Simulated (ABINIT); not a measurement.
HfS2: band structure with r2SCAN

**The experiment to reproduce.**

From “Stress-Tuned Optical Transitions in Layered 1T-MX2 (M= Hf, Zr, Sn; X= S, Se) Crystals”, 2022, arxiv:2210.12074, for a bulk crystal of HfS2: band gap 1.96 eV (indirect).

Crystal: HfS2.

```
CELL_PARAMETERS angstrom
3.63966 0.00000 0.00000
-1.81983 3.15204 0.00000
0.00000 0.00000 6.05556
ATOMIC_POSITIONS crystal
Hf 0.00000 0.00000 0.00000
S 0.33333 0.66667 0.23605
S 0.66667 0.33333 0.76395
```

The cell is a database's computed one.

```json
{"Program": "ABINIT 10.8.3 (patched build)", "Task": "band structure", "Functional": "r2SCAN", "Potentials or basis": "JTH PAW PBE v2.0", "Cutoff": "653 eV", "k mesh": "8 × 8 × 5", "Occupations": "fermi-dirac, width 0.05 eV", "Spin": "no spin polarisation", "Fine-grid cutoff": "1251.72 eV"}
```

```yaml
Pressure: 0.5 GPa
Largest_force: 0.006 eV/Å
Band_gap_on_the_k_mesh: 1.54 eV, indirect (least direct gap 2.28 eV)
Band_gap_along_the_path: 1.52 eV, indirect (least direct gap 2.34 eV)
Valence_electrons_inside_the_program's_atomic_spheres: Hf 9.37; S 3.61
```

Forces on the atoms (eV/Å):
```
Hf   0.000  0.000  0.000
S    0.000  0.000  0.006
S    0.000  0.000 -0.006
```

Levels at the corners of the path, in eV from the valence-band top:
```tsv
point	band 10	band 11	band 12	band 13	band 14	band 15
Γ	-0.06	-0.06	-0.06	2.37	2.37	3.11
M	-2.40	-1.80	-1.31	1.67	4.46	4.51
K	-2.07	-2.07	-1.68	3.00	4.13	4.13
Γ	-0.06	-0.06	-0.06	2.37	2.37	3.11
A	-1.64	-0.15	-0.15	2.34	2.34	3.41
L	-2.31	-1.13	-0.93	1.52	4.44	4.55
H	-2.09	-1.80	-1.80	3.18	3.85	3.85
A	-1.64	-0.15	-0.15	2.34	2.34	3.41
```

Run time: 3.9 min on 1 thread of Intel(R) Xeon(R) 6975P-C (Granite Rapids), on a shared host, peak memory 0.22 GiB.

Measured gap of HfS2: 1.96 eV (indirect; quoted in “Stress-Tuned Optical Transitions in Layered 1T-MX2 (M= Hf, Zr, Sn; X= S, Se) Crystals”, 2022, arxiv:2210.12074). This calculation gives 1.52 eV (-0.44 eV). Spin-orbit coupling on Hf is left out. The value is that of r2SCAN, without temperature or zero-point motion. The cell is a database's relaxed one, not the measured one, which moves gaps too.

Caveat: the PAW data sets were made with another functional, which shifts forces and pressure a little; spin-orbit coupling is left out, which moves the levels of the heavy elements.
